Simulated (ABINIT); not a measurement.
Runs of ABINIT 10.8.3 (patched build) on Si. The structure is cubic, space group Fd-3m (No. 227). Conventional cell: a = 5.444 Å, b = 5.444 Å, c = 5.444 Å, α = 90.00°, β = 90.00°, γ = 90.00°. Si (site symmetry -43m) has 4 Si at 2.36 Å as nearest neighbours. 

| task | level | potentials or basis | cell | k mesh | cutoff (eV) | smearing | bands in the sums | one-shot functional | cell freedom (optcell) | optimiser (ionmov) | cutoff smearing ecutsm (Ha) | mesh quality | gap on the mesh (eV) | pressure (GPa) |
| --- | --- | --- | --- | --- | --- | --- | --- | --- | --- | --- | --- | --- | --- | --- |
| one-shot levels of the hybrid B3LYP | PBE | PseudoDojo NC SR PBE v0.4.1 standard | as given | 6 × 6 × 6 | 490 | fixed | 12 | B3LYP | - | - | - | not flagged | (b) | - |
| relaxation of cell and atoms | LDA | PseudoDojo NC SR LDA v0.4.1 standard | relaxed | 6 × 6 × 6 | 435 | fermi-dirac 0.05 eV | - | - | 2 | 2 | 0.5 | not flagged | 0.58 | 0.0 |
| positron lifetime | PBE | JTH PAW PBE v2.0 | as given | 6 × 6 × 6 | 272 | fermi-dirac 0.05 eV | - | - | - | - | - | not flagged | (a) | 1.4 |
| phonons at a zone-boundary q | LDA | PseudoDojo NC SR LDA v0.4 stringent | as given | 4 × 4 × 4, with 4 shifts | 327 | fixed | - | - | - | - | - | not flagged | - | -2.6 |

Alike in all rows: no spin polarisation.

Task: Fill in the values left out.

Result: (a) 0.74; (b) 0.72.

Caveats: the PAW basis is incomplete for the positron (some runs).

A k mesh can miss the band edges.

Not every run made on this cell is shown here.

Timing: 4 timed runs behind this needed 2.2 to 34 s of wall time each, on one thread of various Arm Neoverse and Intel Xeon processors. For example: LDA cell relaxation, 9.8 s. Launch command: `abinit run.abi > log 2>&1`. The hosts were shared with other jobs, which can slow a run.
